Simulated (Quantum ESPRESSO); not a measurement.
Crystal: Cu2Se.

```
Se Cu
1.0
     0.00000    2.90101    2.90101
     2.90101    0.00000    2.90101
     2.90101    2.90101    0.00000
Se Cu
1 2
Direct
  0.00000 0.00000 0.00000
  0.25000 0.25000 0.25000
  0.75000 0.75000 0.75000
```

The cell comes from a database or a generator and needn't be the stable form of this composition.

```yaml
Program: Quantum ESPRESSO 7.5
Task: single point
Functional: PBE
Potentials_or_basis: SSSP 1.3 efficiency PBE
Cutoff: 748 eV
Density_cutoff: 5987 eV
k_mesh: 8 × 8 × 8
Occupations: fermi-dirac, width 0.05 eV
Spin: no spin polarisation
```

On this cell: pressure 1.1 GPa; largest force zero by symmetry; band gap on the k mesh none (metal or under the smearing width).

The same run follows on a disturbed copy (atoms moved at random, drawn with an rms of 0.05 Å):

```xyz
3
Lattice="0.0000 2.9010 2.9010 2.9010 0.0000 2.9010 2.9010 2.9010 0.0000" Properties=species:S:1:pos:R:3 pbc="T T T"
Se    0.0063   -0.0211    0.0149
Cu    1.4126    1.4826    1.4810
Cu    4.3925    4.3111    4.3304
```

Problem. What changes?

Solution. The energy (extrapolated to zero smearing) moves by +2.9 meV/atom; pressure 1.3 GPa; largest force 0.161 eV/Å; band gap on the k mesh none (metal or under the smearing width).

Forces in eV/Å, atoms in the order of the input:
```
Se  -0.007  0.010  0.010
Cu   0.102 -0.097 -0.079
Cu  -0.095  0.087  0.069
```

Stress tensor (GPa, compression positive):
```
 1.33 -0.76 -1.00
-0.76  1.31  1.07
-1.00  1.07  1.30
```

Caveats: the run has no spin polarisation.

Run times: of two timed runs behind this (PBE single point; inputs of 3 atoms), the shorter needed 43 s of wall time and the longer 4.7 min, on one thread of Arm Neoverse V1. Launch command: `OMP_NUM_THREADS=1 pw.x -in pw.in > pw.out`. The hosts were shared, so the times are rough.
